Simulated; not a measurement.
**SrO: the effect of functional**

Crystal: SrO.

```xyz
4
Lattice="3.6230 0.0000 0.0000 -1.8115 3.1376 0.0000 0.0000 0.0000 6.3392" Properties=species:S:1:pos:R:3 pbc="T T T"
Sr    1.8115    1.0459    4.7544
Sr    0.0000    2.0917    1.5848
O     0.0000    0.0000    3.1696
O     0.0000    0.0000    0.0000
```

Measurements of this composition are mostly on another form, of space group No. 225.

The cell isn't the ideal one: volume scaled by 1.06.

Alike in all runs:

```yaml
Program: an electronic-structure code
Task: single point
Potentials_or_basis: all-electron LAPW, scalar-relativistic
Basis_error_allowed: 0.002 eV/atom
k_mesh: 9 × 9 × 5
Occupations: fermi-dirac, width 0.05 eV
Spin: no spin polarisation
```

```tsv
functional	cutoff	gap on the mesh (eV)	pressure (GPa)
LDA	191 eV (chosen from the basis error)	2.56	-9.4
PBEsol	192 eV (chosen from the basis error)	2.62	-6.5
r2SCAN	191 eV (chosen from the basis error)	?	?
```

What does the run with functional r2SCAN give?

gap on the mesh 3.32 eV; pressure -5.0 GPa.

Caveats: an odd mesh through Γ misses points on the zone boundary, where band edges often lie.

Runs at the PBE level aren't shown here.

Wall time of the runs with 4 atoms in the input: LDA single point, 10 s; PBEsol single point, 11 s; r2SCAN single point, 14 s. They ran on 2 threads of Intel Xeon at 2.7 GHz. Each time covers all that its run computed. The hosts were shared, and the program was a development build.
